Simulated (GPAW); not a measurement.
# CaSe (Fm-3m) in GPAW: relaxation of the atoms with PBE

Aim: the relaxation of the atoms of CaSe with PBE.

Everything below comes from runs of GPAW 26.7.0. Logs are shortened: lines on timing, memory, paths and dates and some standing lists are left out, and cuts for length are marked. The log counts tension as positive stress, the text compression.

### Step 1. The undisturbed crystal

Symmetry: Fm-3m, No. 225, cubic system. The conventional cell has a = 5.912 Å, b = 5.912 Å, c = 5.912 Å, α = 90.00°, β = 90.00°, γ = 90.00°. Se (site symmetry m-3m) has 6 Ca at 2.96 Å as nearest neighbours. Around Ca (site symmetry m-3m) lie 6 Se at 2.96 Å.

### Step 2. Relaxation of the atoms, PBE (strain = 0.02)

Input file run.py:

```python
from ase import Atoms
from ase.io import write
from ase.optimize import BFGS
from gpaw import GPAW, PW

atoms = Atoms(['Se', 'Ca'],
              cell=[[0.0, 2.956, 2.956],
                    [3.01512, 0.0, 2.956],
                    [3.01512, 2.956, 0.0]],
              scaled_positions=[[0.5, 0.5, 0.5],
                                [0.0, 0.0, 0.0]],
              pbc=True)

calc = GPAW(mode=PW(600),
            xc='PBE',
            kpts={'size': (8, 8, 8), 'gamma': True},
            occupations={'name': 'fermi-dirac', 'width': 0.05},
            nbands=16,
            convergence={'density': 1e-05, 'forces': 0.0001},
            maxiter=150,
            txt='gpaw.txt')
atoms.calc = calc
opt = BFGS(atoms, trajectory='relax.traj', logfile='-')
done = opt.run(fmax=0.02, steps=60)
calc.write('gs.gpw')
write('result.traj', atoms)
print('Converged:', done)
print('Cell:', atoms.cell.cellpar().round(4))
print('Volume:', round(atoms.get_volume(), 4))
print(atoms.get_scaled_positions().round(5))
```

Potentials or basis: GPAW PAW data sets (gpaw-data 1.2.1), pw.

Command:

```console
OMP_NUM_THREADS=1 python run.py
```

gpaw.txt:

```text
__  _  _
 | _ |_)|_||  |
 |__||  | ||/\| - 26.7.0

Input parameters:
  mode=PW(ecut=600.0),
  convergence={'density': 1e-05, 'forces': 0.0001},
  kpts=MonkhorstPack(size=(8, 8, 8), gamma=True),
  maxiter=150,
  nbands=16,
  occupations=Occupations(name='fermi-dirac', width=0.05),
  xc=XC(name='PBE')

Diagonalizing LCAO Hamiltonian
Converting LCAO to pw mode

                Se

       Ca

Atoms  # Å, Bohr magnetons
|   | symbol |        x |        y |        z |    initial magnetic moments |
|---|--------|----------|----------|----------|-----------------------------|
| 0 |     Se | 3.015120 | 2.956000 | 2.956000 | ( 0.0000,  0.0000,  0.0000) |
| 1 |     Ca | 0.000000 | 0.000000 | 0.000000 | ( 0.0000,  0.0000,  0.0000) |

Unit cell  # Å
| periodic |        x |        y |        z |  lengths |    angles |
|----------|----------|----------|----------|----------|-----------|
|      yes | 0.000000 | 2.956000 | 2.956000 | 4.180415 | 59.342830 |
|      yes | 3.015120 | 0.000000 | 2.956000 | 4.222426 | 60.328585 |
|      yes | 3.015120 | 2.956000 | 0.000000 | 4.222426 | 60.328585 |

Number of symmetries: 16
Symmetry operations  # r_c * U_cc + t_c -> r_c
|    | kind |            matrix            |
|----|------|------------------------------|
|  0 |  σ   |  1, 0, 0,  1, 0,-1,  1,-1, 0 |
|  1 |  C2  |  1, 0, 0,  1,-1, 0,  1, 0,-1 |
|  2 |  E   |  1, 0, 0,  0, 1, 0,  0, 0, 1 |
|  3 |  σ   |  1, 0, 0,  0, 0, 1,  0, 1, 0 |
|  4 |  C2  |  0, 1,-1,  1, 0,-1,  0, 0,-1 |
|  5 |  σ   |  0, 1,-1,  0, 1, 0, -1, 1, 0 |
|  6 |  S4  |  0, 1,-1,  0, 0,-1,  1, 0,-1 |
|  7 |  C4  |  0, 1,-1, -1, 1, 0,  0, 1, 0 |
|  8 |  S4  |  0,-1, 1,  1,-1, 0,  0,-1, 0 |
|  9 |  C4  |  0,-1, 1,  0, 0, 1, -1, 0, 1 |
| 10 |  C2  |  0,-1, 1,  0,-1, 0,  1,-1, 0 |
| 11 |  σ   |  0,-1, 1, -1, 0, 1,  0, 0, 1 |
| 12 |  C2  | -1, 0, 0,  0, 0,-1,  0,-1, 0 |
| 13 |  i   | -1, 0, 0,  0,-1, 0,  0, 0,-1 |
| 14 |  σ   | -1, 0, 0, -1, 1, 0, -1, 0, 1 |
| 15 |  C2  | -1, 0, 0, -1, 0, 1, -1, 1, 0 |

BZ-sampling:
  Number of BZ points: 512
  Number of IBZ points: 59

  Monkhorst-Pack size: [8, 8, 8]
  Monkhorst-Pack shift: [0.0625, 0.0625, 0.0625]

K-points  # in reciprocal-cell coordinates
|     |                                coordinates |     weight |
|-----|--------------------------------------------|------------|
|   0 | (  0.00000000,   0.00000000,   0.00000000) | 0.00195312 |
|   1 | (  0.00000000,   0.12500000,   0.12500000) | 0.00390625 |
|   2 | (  0.00000000,   0.25000000,   0.25000000) | 0.00390625 |
|   3 | (  0.00000000,   0.37500000,   0.37500000) | 0.00390625 |
|   4 | (  0.00000000,   0.50000000,   0.50000000) | 0.00195312 |
|   5 | (  0.12500000,   0.12500000,   0.00000000) | 0.00781250 |
|   6 | (  0.12500000,   0.12500000,   0.12500000) | 0.01562500 |
|   7 | (  0.12500000,   0.25000000,   0.12500000) | 0.01562500 |
|   8 | (  0.12500000,   0.25000000,   0.25000000) | 0.01562500 |
|   9 | (  0.12500000,   0.37500000,   0.25000000) | 0.01562500 |
| ... |                                            |            |
|  58 | (  0.50000000,   0.50000000,   0.50000000) | 0.00781250 |

Plane wave coefficients: 1793
Cutoff: 600.0 eV

Spin-components: 1 (collinear spins)
Bands:           16
Projectors:      10
Spin-degeneracy: 2
Datatype:        complex128

Parallelization:
  kpt:    1
  domain: 1
  band:   1

Density:
  Valence electrons: 16.0
  Components: 1
  Grid points: [24 24 24]
  Charge: 0.0  # |e|

Potential:
  Grid points: [24 24 24]

species:
  Se:
    name:    Selenium
    Z:       34.0
    valence: 6
    core:    28
    charge:  0.0  # [|e|]
    compensation charges:
      type: gauss
      rc: 0.27  # [Å]
      lmax: 2
    cutoffs:
      filter: 1.77  # [Å]
      core: 2.67  # [Å]
    projectors
    | kind |    occ | energy [eV] | rcut [Å] |
    |------|--------|-------------|----------|
    |   4s |  2.000 |     -17.277 |    0.847 |
    |   4p |  4.000 |      -6.512 |    1.005 |
    |    s |        |       9.935 |    0.847 |
    |    p |        |      20.699 |    1.005 |
    |    d |        |       0.000 |    0.847 |

    Using partial waves for Se as LCAO basis

  Ca:
    name:    Calcium
    Z:       20.0
    valence: 10
    core:    10
    charge:  0.0  # [|e|]
    compensation charges:
      type: gauss
      rc: 0.37  # [Å]
      lmax: 2
    cutoffs:
      filter: 2.10  # [Å]
      core: 1.17  # [Å]
    projectors
    | kind |    occ | energy [eV] | rcut [Å] |
    |------|--------|-------------|----------|
    |   3s |  2.000 |     -47.086 |    1.175 |
    |   4s |  2.000 |      -3.766 |    1.175 |
    |   3p |  6.000 |     -28.008 |    1.154 |
    |    p |        |      -0.797 |    1.154 |
    |    d |        |       0.000 |    0.937 |

    Using partial waves for Ca as LCAO basis

Reference energy: -84614.401363  # eV

eigensolver:
  PPCG
  Converge bands: occupied
  niter=2

density mixing:
  MSR1-Mixer
  Pratt-step length: 0.05
  Maximum mixing coefficient: 0.75
  Old densities: 10
  SVD Regularization: 0.005
  Good broyden scale: 1.0
  Trust region scale: 1.0
  Backstep threshold: 4.0
  History deletion threshold: 6.0
  Fourier metric: weight=20.0, sigma=0.015

occupation numbers:
  Fermi-Dirac:
    width: 0.0500  # eV

poisson solver:
  ecut: 4800.0  # eV

xc functional:
  name: PBE with 2 nearest neighbor stencil

convergence criteria:
- Maximum integral of absolute [dens]ity change: 1e-05 electrons / valence electron
- Maximum change in the atomic [forces] across last 2 cycles: 0.0001 eV/Ang OR
Maximum error relative to the maximum force is below inf
- Maximum [total energy] change in last 3 cyles: 0.0005 eV / valence electron
- Maximum integral of absolute [eigenst]ate change: 4e-08 eV^2 / valence electron
maximum number of iterations: 150

SCF iterations
|iter     | |      energy | eigst |  dens |force |
|---------|-|-------------|-------|-------|------|
|iter:   1| |   -9.559356 | +0.15 |       |      |
|iter:   2| |   -9.599968 | -1.51 | -1.20 |      |
|iter:   3| |   -9.569378 | -2.41 | -1.23 |      |
|iter:   4| |   -9.571813 | -3.37 | -1.57 |      |
|iter:   5| |   -9.569339c| -3.39 | -1.83 |      |
|iter:   6| |   -9.569319c| -5.04 | -2.66 |      |
|iter:   7| |   -9.569326c| -5.93 | -3.08 |      |
|iter:   8| |   -9.569326c| -7.15 | -3.98 |      |
|iter:   9| |   -9.569326c| -8.33c| -4.49 |      |
|iter:  10| |   -9.569326c| -8.79c| -5.36c|      |
|iter:  11| |   -9.569326c| -9.59c| -6.27c|-23.38c|

Converged in 11 steps
Energy contributions relative to reference atoms: (reference = -84614.401363)

Energy contributions:
  Kinetic:          12.153417
  Coulomb:          -9.962500
  Zero:             -0.563029
  External:          0.000000
  Xc:              -11.197214
  Entropy:          -0.000000
  Spinorbit:         0.000000
  ----------------------------
  Free energy:      -9.569326
  Extrapolated:     -9.569326

dipole moment: (-19.908485, -19.518123, -19.518123)  # |e|*Ang

Fermi level: 5.507
Eigenvalues  # (at kpt = [0.000, 0.000, 0.000])
| band index |      eig [eV] | occ [0-2] |
|------------|---------------|-----------|
|          0 |       -35.483 |     2.000 |
|          1 |       -16.502 |     2.000 |
|          2 |       -16.496 |     2.000 |
|          3 |       -16.496 |     2.000 |
|          4 |        -7.398 |     2.000 |
|          5 |         4.320 |     2.000 |
[... 8 lines left out ...]
|         14 |        14.013 |     0.000 |
|         15 |        16.461 |     0.000 |

Gap: 2.086 eV
Transition (v -> c):
  (s=0, k=0, n=7, [0.00, 0.00, 0.00]) -> (s=0, k=54, n=8, [0.50, 0.50, 0.00])
Direct/indirect transitions are different
Direct gap: 2.969 eV
Transition at: (s=0, k=4, n=7, [0.00, 0.50, 0.50])

Forces  # eV/Ang
|       x |        y |        z |
|---------|----------|----------|
| 0.00000 | -0.00000 | -0.00000 |  # Se   0
| 0.00000 |  0.00000 | -0.00000 |  # Ca   1

# Writing to gs.gpw (mode='')
```

It took 27 s on 1 thread of Intel Xeon Platinum 8488C (Sapphire Rapids), shared host; peak memory 0.18 GiB.

Results:

| Quantity | Value |
| --- | --- |
| Free energy | -9.5693 eV |
| Band gap on the k mesh | 2.09 eV, indirect (least direct gap 2.97 eV) |

Final structure:
```yaml
crystal:
  lattice:
    - [0.00000, 2.95600, 2.95600]
    - [3.01512, 0.00000, 2.95600]
    - [3.01512, 2.95600, 0.00000]
  atoms:
    - { symbol: Se, position: [0.50000, 0.50000, 0.50000] }
    - { symbol: Ca, position: [0.00000, 0.00000, 0.00000] }
```

Levels at points of the mesh, in eV from the valence-band top:
```tsv
k point	band 4	band 5	band 6	band 7	band 8	band 9	band 10	band 11	band 12
(0.00, 0.00, 0.00)	-20.82	-11.72	-0.01	0.00	0.00	3.24	3.64	3.76	3.76
(0.00, 0.50, 0.50)	-20.85	-11.18	-2.51	-0.87	-0.87	2.10	4.96	5.01	5.89
(0.50, 0.50, 0.00)	-20.85	-11.15	-2.46	-0.97	-0.92	2.09	4.91	5.06	5.90
(0.50, 0.50, 0.50)	-20.83	-11.06	-3.21	-1.15	-1.14	4.48	5.40	5.42	5.46
```

Caveat: the density grid can change from cell to cell, which puts small steps into energies and stress; the relaxation stopped at its first step, so nothing moved; the real-space grid changes only in steps as the cell moves.
